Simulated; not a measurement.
**Nb: what SCF settings change**

Wanted: the cost and the effect of other mixers, smearings and limits on one cell of Nb. We look at Nb: the deposited crystal structure (space group Im-3m), with 1 atom per cell. Source: COD entry 4000950.

Method: DFT PBE, PAW, plane waves, scalar-relativistic.

### Step 1. The starting structure

The structure is cubic, space group Im-3m (No. 229). The conventional cell has a = 3.336 Å, b = 3.336 Å, c = 3.336 Å, α = 90.00°, β = 90.00°, γ = 90.00°. Nb (site symmetry m-3m) has 8 Nb at 2.89 Å as nearest neighbours.

As a file:

```cif
data_structure
_symmetry_space_group_name_H-M 'P 1'
_symmetry_Int_Tables_number 1
_cell_length_a 2.8892
_cell_length_b 2.8892
_cell_length_c 2.8892
_cell_angle_alpha 109.471
_cell_angle_beta 109.471
_cell_angle_gamma 109.471
_cell_volume 18.57
loop_
_atom_site_label
_atom_site_type_symbol
_atom_site_fract_x
_atom_site_fract_y
_atom_site_fract_z
_atom_site_occupancy
Nb1 Nb 0.00000 0.00000 0.00000 1
```

Labels such as Nb1 number the atoms in the order of the input file.

Changes shown after the default run: Broyden, β 0.7, preconditioner LDOS; k-point mesh 6x6x6; Fermi–Dirac width 0.0005 eV, no switch to direct minimisation; 1 band beyond the filled ones; Broyden, β 1.0, history 2, no preconditioner; Anderson, β 0.8, history 4, no preconditioner; Anderson, β 0.8, backtracking line search; Anderson, β 0.02, history 4, no preconditioner.

The search for lower states is off throughout, and inputs that name a mixer don't switch to direct minimisation unless they say so. Spin polarisation is off.

### Step 2. Default SCF settings

input.yaml reads:

```yaml
crystal:
  lattice:
    - [-1.66806, 1.66806, 1.66806]
    - [1.66806, -1.66806, 1.66806]
    - [1.66806, 1.66806, -1.66806]
  atoms:
    - { symbol: Nb, position: [0.0, 0.0, 0.0] }
hamiltonian:
  xc: pbe
  pseudopotentials: { kind: paw }
basis:
  ecutwfc: 420
kpoints:
  mp_grid: { grid: [11, 11, 11] }
scf:
  occupations: { method: gaussian, width: 0.05 }
  lower_state_search: "off"
output:
  forces: true
  stress: true
  write_density: true
  write_potential: true
  elf: true
  volumetric_format: npy
```

Started as:

```console
> dft run input.yaml --threads 2 --pin off --max-ram 5120MiB --backend cpu --events-out ev --progress --plain --runs-dir out
```

After this run come: Broyden, β 0.7, preconditioner LDOS; K-point mesh 6x6x6; Fermi–Dirac width 0.0005 eV, no switch to direct minimisation; 1 band beyond the filled ones; Broyden, β 1.0, history 2, no preconditioner; Anderson, β 0.8, history 4, no preconditioner; Anderson, β 0.8, backtracking line search; Anderson, β 0.02, history 4, no preconditioner.

Q: What does this run give, and which of the planned changes alter effort or result? Wanted: largest shift of the free energy by occupations, cutoff, mesh or field.

As calculated:

```
                                                              quantity                                               value
                                                           default run             6 iterations, with no gap on the k-mesh
                  fewest iterations to that state among the runs shown       4 (Anderson, β 0.8, backtracking line search)
                                                 most iterations to it  8 (Anderson, β 0.02, history 4, no preconditioner)
           runs that end in another state, among changes of path alone                                                   0
largest shift of the free energy by occupations, cutoff, mesh or field                 +12.6 meV/atom (k-point mesh 6x6x6)
```

What this shows: The default and the runs that change only the path, 7 in all, end in one state, in 4 to 8 iterations. Occupations, cutoff, mesh and fields change the problem that is solved, not just the path; the largest shift here is that of “k-point mesh 6x6x6”. Other settings tried on this cell gave no result: fixed occupations (input refused); mesh with a zero (input refused). Counts include iterations that the program adds to test a close, so a difference of one or two ranks nothing. The starting density is a sum of atomic densities corrected by a trained network, so it is already close to self-consistency.

Time and hardware: 9 of the runs behind this needed 0.3 to 0.66 s of wall time each (median 0.5 s), on 2 threads of Arm Neoverse V1. The hosts were shared, and the program was a development build.
